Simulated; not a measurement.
MgSe: the effect of functional

Crystal: MgSe.

```
CELL_PARAMETERS angstrom
4.16441 0.00000 0.00000
-2.08221 3.60649 0.00000
0.00000 0.00000 6.72459
ATOMIC_POSITIONS crystal
Se 0.33333 0.66667 0.37669
Se 0.66667 0.33333 0.87669
Mg 0.33333 0.66667 0.99831
Mg 0.66667 0.33333 0.49831
```

The cell comes from a database or a generator and needn't be the stable form of this composition.

The cell isn't the ideal one: volume scaled by 0.96.

Alike in all runs:

* Program: an electronic-structure code
* Task: single point
* Potentials or basis: built-in PAW
* k mesh: 7 × 7 × 4
* Occupations: fermi-dirac, width 0.05 eV
* Spin: no spin polarisation

| functional | cutoff | gap on the mesh (eV) | pressure (GPa) | largest force (eV/Å) |
| --- | --- | --- | --- | --- |
| LDA | 420 eV (not typed: the program's choice for these potentials) | 2.57 | 0.1 | 0.01 |
| PBEsol | 420 eV (not typed: the program's choice for these potentials) | 2.69 | 1.8 | 0.02 |
| r2SCAN | 500 eV (not typed: the program's choice for these potentials) | ? | ? | ? |

What does the run with functional r2SCAN give?

gap on the mesh 3.55 eV; pressure 2.2 GPa; largest force 0.01 eV/Å.

Caveats: odd divisions of the mesh miss points on the zone boundary, where band edges often lie, so the gap on the mesh can be too wide; the PAW data sets come from PBE, with cores solved anew for the run's functional, which leaves a small shift of forces and pressure.

Wall times with 4 atoms in the input: PBEsol single point, 3.5 s; LDA single point, 4.3 s; r2SCAN single point, 14 s. They ran on one thread of Intel Xeon at 2.3 GHz. Launch command: `dft run input.yaml --threads 1 --pin off --max-ram 3584MiB --backend cpu --events-out ev --progress --plain --runs-dir out`. The times give a sense of scale, and aren't a controlled comparison. The hosts were shared with other jobs. The program was a development build.
